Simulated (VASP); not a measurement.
# CuCl (Nantokite) (F-43m) in VASP: notebook, part 3 of 3

VASP 6.6.1.

## (4) G0W0 quasiparticle levels, PBE

POSCAR reads:

```
CuCl                                    
1.0
    0.0000000000      2.6497729772      2.6497729772
    2.6497729772      0.0000000000      2.6497729772
    2.6497729772      2.6497729772      0.0000000000
  Cu              Cl            
     1     1
Direct
     0.0000000000000000    0.0000000000000000    0.0000000000000000
     0.2500000000000000    0.2500000000000000    0.2500000000000000
```

INCAR.step1 reads:

```
PREC     = Accurate       # precision mode
ENCUT    = 500            # plane-wave cutoff, eV
EDIFF    = 1E-8           # SCF threshold, eV
ISMEAR   = 0              # smearing method
SIGMA    = 0.01           # smearing width, eV
LREAL    = F              # projectors in reciprocal space
LASPH    = T              # aspherical terms in the spheres
NELM     = 80             # most SCF steps
ALGO     = Normal         # electronic algorithm
LWAVE    = T              # write WAVECAR
LCHARG   = F              # write CHGCAR
GGA      = PE             # functional
KPAR     = 4
```

INCAR.step2 reads:

```
PREC     = Accurate       # precision mode
ENCUT    = 500            # plane-wave cutoff, eV
EDIFF    = 1E-8           # SCF threshold, eV
ISMEAR   = 0              # smearing method
SIGMA    = 0.01           # smearing width, eV
LREAL    = F              # projectors in reciprocal space
LASPH    = T              # aspherical terms in the spheres
NELM     = 1              # most SCF steps
ALGO     = Exact          # electronic algorithm
LWAVE    = T              # write WAVECAR
LCHARG   = F              # write CHGCAR
GGA      = PE             # functional
KPAR     = 4            
NBANDS   = 156            # bands
LOPTICS  = T              # frequency-dependent dielectric function
ISTART   = 1
```

INCAR.step3 reads:

```
PREC     = Accurate       # precision mode
ENCUT    = 500            # plane-wave cutoff, eV
EDIFF    = 1E-8           # SCF threshold, eV
ISMEAR   = 0              # smearing method
SIGMA    = 0.01           # smearing width, eV
LREAL    = F              # projectors in reciprocal space
LASPH    = T              # aspherical terms in the spheres
ALGO     = EVGW0          # electronic algorithm
LWAVE    = T              # write WAVECAR
LCHARG   = F              # write CHGCAR
GGA      = PE             # functional
KPAR     = 4            
NELMGW   = 1            
NBANDS   = 156            # bands
ENCUTGW  = 150            # cutoff of the response function
NOMEGA   = 48             # frequency points
PRECFOCK = Fast         
ISTART   = 1            
NBANDSGW = 17
```

INCAR.step4 reads:

```
PREC     = Accurate       # precision mode
ENCUT    = 500            # plane-wave cutoff, eV
EDIFF    = 1E-8           # SCF threshold, eV
ISMEAR   = 0              # smearing method
SIGMA    = 0.01           # smearing width, eV
LREAL    = F              # projectors in reciprocal space
LASPH    = T              # aspherical terms in the spheres
ALGO     = BSE            # electronic algorithm
LWAVE    = F              # write WAVECAR
LCHARG   = F              # write CHGCAR
GGA      = PE             # functional
KPAR     = 4            
NBANDS   = 156            # bands
ENCUTGW  = 150            # cutoff of the response function
NBANDSO  = 4            
NBANDSV  = 4            
ANTIRES  = 0            
OMEGAMAX = 20           
PRECFOCK = Fast         
ISTART   = 1            
NBSEEIG  = 10
```

KPOINTS reads:

```
regular mesh
0
Gamma
  6 6 6
```

Potentials or basis: VASP PAW PBE potentials, release 64 (Cu_GW, Cl_GW).

Run with:

```sh
$ cat potpaw_PBE.64/Cu_GW/POTCAR potpaw_PBE.64/Cl_GW/POTCAR > POTCAR
$ cp INCAR.step1 INCAR
$ mpirun -np 4 vasp_std > vasp.out
$ cp INCAR.step2 INCAR
$ mpirun -np 4 vasp_std > vasp.out
$ cp INCAR.step3 INCAR
$ mpirun -np 4 vasp_std > vasp.out
$ cp INCAR.step4 INCAR
$ mpirun -np 4 vasp_std > vasp.out
```

OUTCAR:

```text
PREC = Accurate
   ENCUT = 500
   EDIFF = 1E-8
   ISMEAR = 0
   LREAL = F
   LASPH = T
   GGA = PE
   ENCUTGW = 150
   PRECFOCK = Fast
   ISTART = 1

 ion  position               nearest neighbor table
   1  0.000  0.000  0.000-   2 2.29   2 2.29   2 2.29   2 2.29
   2  0.250  0.250  0.250-   1 2.29   1 2.29   1 2.29   1 2.29

  LATTYP: Found a face centered cubic cell.
 ALAT       =     5.2995459544

  Lattice vectors:

 A1 = (   0.0000000000,   2.6497729772,   2.6497729772)
 A2 = (   2.6497729772,   0.0000000000,   2.6497729772)
 A3 = (   2.6497729772,   2.6497729772,   0.0000000000)

Analysis of symmetry for initial positions (statically):
=====================================================================
 Subroutine PRICEL returns:
 Original cell was already a primitive cell.

 Routine SETGRP: Setting up the symmetry group for a
 face centered cubic supercell.

 Subroutine GETGRP returns: Found 24 space group operations
 (whereof 24 operations were pure point group operations)
 out of a pool of 48 trial point group operations.

The static configuration has the point symmetry T_d .

Analysis of symmetry for dynamics (positions and initial velocities):
=====================================================================
 Subroutine PRICEL returns:
 Original cell was already a primitive cell.

 Routine SETGRP: Setting up the symmetry group for a
 face centered cubic supercell.

 Subroutine GETGRP returns: Found 24 space group operations
 (whereof 24 operations were pure point group operations)
 out of a pool of 48 trial point group operations.

The dynamic configuration has the point symmetry T_d .

 Subroutine INISYM returns: Found 24 space group operations
 (whereof 24 operations are pure point group operations),
 and found     1 'primitive' translations

----------------------------------------------------------------------------------------

[... 44 lines left out ...]

 Found     16 irreducible k-points:

 Following reciprocal coordinates:
            Coordinates               Weight
  0.000000  0.000000  0.000000      1.000000
  0.166667  0.000000  0.000000      8.000000
  0.333333  0.000000  0.000000      8.000000
  0.500000  0.000000  0.000000      4.000000
  0.166667  0.166667  0.000000      6.000000
  0.333333  0.166667  0.000000     24.000000
[... 8 lines left out ...]
 -0.333333  0.333333  0.166667     24.000000
 -0.333333  0.500000  0.166667     12.000000
   k-points           NKPTS =     16   k-points in BZ     NKDIM =    216   number of bands    NBANDS=    156
   number of dos      NEDOS =    301   number of ions     NIONS =      2
   total plane-waves  NPLWV =  21952
   dimension x,y,z NGX =    28 NGY =   28 NGZ =   28
   dimension x,y,z NGXF=    56 NGYF=   56 NGZF=   56
   ions per type =               1   1
   NGX,Y,Z   is equivalent  to a cutoff of  12.42, 12.42, 12.42 a.u.
   NGXF,Y,Z  is equivalent  to a cutoff of  24.84, 24.84, 24.84 a.u.
 SYSTEM =  unknown system
   PREC   = accura    normal or accurate (medium, high low for compatibility)
   ISTART =      1    job   : 0-new  1-cont  2-samecut
   ICHARG =      0    charge: 1-file 2-atom 10-const
   ISPIN  =      1    spin polarized calculation?
   LNONCOLLINEAR =      F non collinear calculations
   LSORBIT =      F    spin-orbit coupling
   LASPH  =      T    aspherical Exc in radial PAW
   ENCUT  =  500.0 eV  36.75 Ry    6.06 a.u.   6.83  6.83  6.83*2*pi/ulx,y,z
   NELM   =     60;   NELMIN=  2; NELMDL=  0     # of ELM steps
   EDIFF  = 0.1E-07   stopping-criterion for ELM
   LREAL  =      F    real-space projection
   EDIFFG = 0.1E-06   stopping-criterion for IOM
   NSW    =      0    number of steps for IOM
   IBRION =     -1    ionic relax: 0-MD 1-quasi-New 2-CG
   NFREE  =      0    steps in history (QN), initial steepest desc. (CG)
   ISIF   =      0    stress and relaxation
   ISYM   =      3    0-nonsym 1-usesym 2-fastsym
   POTIM  = 0.5000    time-step for ionic-motion
   TEBEG  =    0.0;   TEEND  =   0.0 temperature during run
   PSTRESS=    0.0 pullay stress
   NELECT =      18.0000    total number of electrons
   NUPDOWN=      -1.0000    fix difference up-down
   EMIN   =  10.00;   EMAX   =-10.00  energy-range for DOS
   EFERMI =   0.00;   METHOD = LEGACY
   ISMEAR =     0;   SIGMA  =   0.01  broadening in eV -4-tet -1-fermi 0-gaus
   EFERMI_NEDOS =   21; number of points for ismear=-14 and -15
   IALGO  =     38    algorithm
   IMIX   =      4    mixing-type and parameters
     AMIX     =   0.40;   BMIX     =  1.00
     AMIX_MAG =   1.60;   BMIX_MAG =  1.00
  volume/ion in A,a.u.               =      18.60       125.55
  Fermi-wavevector in a.u.,A,eV,Ry     =   1.285130  2.428543 22.470820  1.651559
  Thomas-Fermi vector in A             =   2.417282
   LORBIT       =      0    0 simple, 1 ext, 2 COOP (PROOUT), +10 PAW based schemes
   GGA     = PE    functional components
   LHFCALC =     T    Hartree Fock is set to
   PRECFOCK=fast      Normal, Fast or Accurate (Low or Medium for compatibility)
   ENCUT4O =  -1.0   cutoff for four orbital integrals eV
   NKREDX  =     1    reduce k-point grid by
   NKREDY  =     1    reduce k-point grid by
   NKREDZ  =     1    reduce k-point grid by
   AEXX    =    1.0000 exact exchange contribution
   HFSCREEN=    0.0000 screening length (either q_TF or 0.3 A-1)
   HFSCREENC=   0.0000 screening length for correlation (either q_TF or 0.3 A-1)
   ENCUTFOCK=  -1.0 apply spherical cutoff to Coloumb kernel
   IVDW    =     0    specifies the selected vdW correction
   LEPSILON=     F    determine dielectric tensor
   LRPA    =     F    only Hartree local field effects (RPA)
   LRPAFORCE           =     F    calculate RPA forces
   ENCUTGW             = 150.0    cutoff for response function in eV
   ENCUTGWSOFT         = 120.0    soft cutoff for Coulomb kernel in GW response function in eV
   ENCUTLF             =  -1.0    cutoff for local field effects
   NELMGW              =     1    number of iterations in solving QP/BSE equation
   NELMHF              =     1    number of iterations in the inner HF iteration
   NKREDLFX            =     1    NKREDLFY  =   1   NKREDLFZ  =   1
 non-spin polarized calculation
 Gauss-broadening in eV      SIGMA  =   0.01
  energy-cutoff  :      500.00
  volume of cell :       37.21
 maximum number of plane-waves:       960
  NGX = 16; NGY = 16; NGZ = 16
   NGX = 13   NGY = 13   NGZ = 13
 maximum number of plane-waves:       169

 BSE (scaLAPACK) attempting allocation of   0.048 Gbyte  rank=   3456

=======================================================================
```

OUTCAR.step1:

```text
PREC = Accurate
   ENCUT = 500
   EDIFF = 1E-8
   ISMEAR = 0
   LREAL = F
   LASPH = T
[... 465 lines left out ...]
 -----------------------------------------------------------------------------------
      0.00000      0.00000      0.00000         0.000000      0.000000      0.000000
      1.32489      1.32489      1.32489        -0.000000     -0.000000     -0.000000
 -----------------------------------------------------------------------------------
    total drift:                               -0.000001     -0.000001     -0.000001

  FREE ENERGIE OF THE ION-ELECTRON SYSTEM (eV)
  ---------------------------------------------------
  free  energy   TOTEN  =        -6.3175874268 eV

  energy  without entropy=       -6.3175874268  energy(sigma->0) =       -6.31758743
```

OUTCAR.step2:

```text
PREC = Accurate
   ENCUT = 500
   EDIFF = 1E-8
   ISMEAR = 0
   LREAL = F
[... 929 lines left out ...]
     0.00000     6.33207     6.33207     6.33207     0.00000    -0.00000    -0.00000
     1.84850     4.86898     4.86898     4.86898    -0.00000    -0.00000    -0.00000
     3.69700     5.78216     5.78216     5.78216    -0.00000    -0.00000    -0.00000
     5.54551     5.68632     5.68632     5.68632    -0.00000    -0.00000    -0.00000
     7.39401     3.93014     3.93014     3.93014     0.00000     0.00000    -0.00000
     9.24251    -0.14792    -0.14792    -0.14792     0.00000    -0.00000     0.00000
[... 92 lines left out ...]
   181.15322     0.97824     0.97824     0.97824     0.00000     0.00000     0.00000
   183.00172     0.97876     0.97876     0.97876     0.00000     0.00000     0.00000
```

Wall time 2.7 min (4 MPI ranks of Intel Xeon 6975P-C (Granite Rapids), shared host); peak memory 0.91 GiB.

Results:

```
Band gap on the k mesh, mean-field level : 0.66 eV, direct
Quasiparticle gap                        : 1.88 eV
Least direct quasiparticle gap           : 1.88 eV
```

Dielectric function (mean over the directions given):
| energy (eV) | real part | imaginary part |
| --- | --- | --- |
| 0.32 | 4.09 | 0.03 |
| 1.28 | 5.99 | 1.07 |
| 2.32 | 3.91 | 0.51 |
| 3.36 | 3.26 | 1.57 |
| 4.40 | 3.25 | 1.11 |
| 5.45 | 0.87 | 5.25 |
| 6.49 | 1.65 | 3.33 |
| 7.53 | -0.03 | 2.97 |
| 8.57 | 0.34 | 2.19 |
| 9.61 | -0.39 | 1.31 |
| 10.57 | -0.38 | 0.59 |
| 11.61 | -0.14 | 0.30 |
| 12.65 | 0.12 | 0.04 |
| 13.69 | 0.36 | 0.02 |
| 14.73 | 0.48 | 0.01 |
| 15.78 | 0.57 | 0.01 |
| 16.82 | 0.64 | 0.01 |
| 17.86 | 0.69 | 0.00 |
| 18.90 | 0.73 | 0.00 |
| 19.94 | 0.76 | 0.00 |

Lowest excitation energies (eV) and strengths:
```
energy  strength
 1.510      14.4
 1.510      14.4
 1.511      14.4
 2.613      7.17
 2.613      7.17
 2.614      7.16
 2.746         0
 2.748         0
 2.754         0
 2.754         0
```

Caveat: bands, screening cutoff and mesh are small and nothing is extrapolated, so the quasiparticle values aren't converged; spectra need much finer meshes, so this one isn't converged.

## (5) How close it comes

Step 2. Measured gap of CuCl: 3.399 eV (direct; 4.2 K; a printed reference work, data compilation). This calculation gives 1.88 eV (-1.52 eV). The value is that of G0W0 on PBE, without temperature or zero-point motion.

Step 3. Measured gap of CuCl: 3.399 eV (direct; 4.2 K; a printed reference work, data compilation). This calculation gives 2.28 eV (-1.12 eV). The value is that of GW on PBE, without temperature or zero-point motion.

Step 4. Measured gap of CuCl: 3.399 eV (direct; 4.2 K; a printed reference work, data compilation). This calculation gives 1.88 eV (-1.52 eV). The value is that of BSE on PBE, without temperature or zero-point motion.
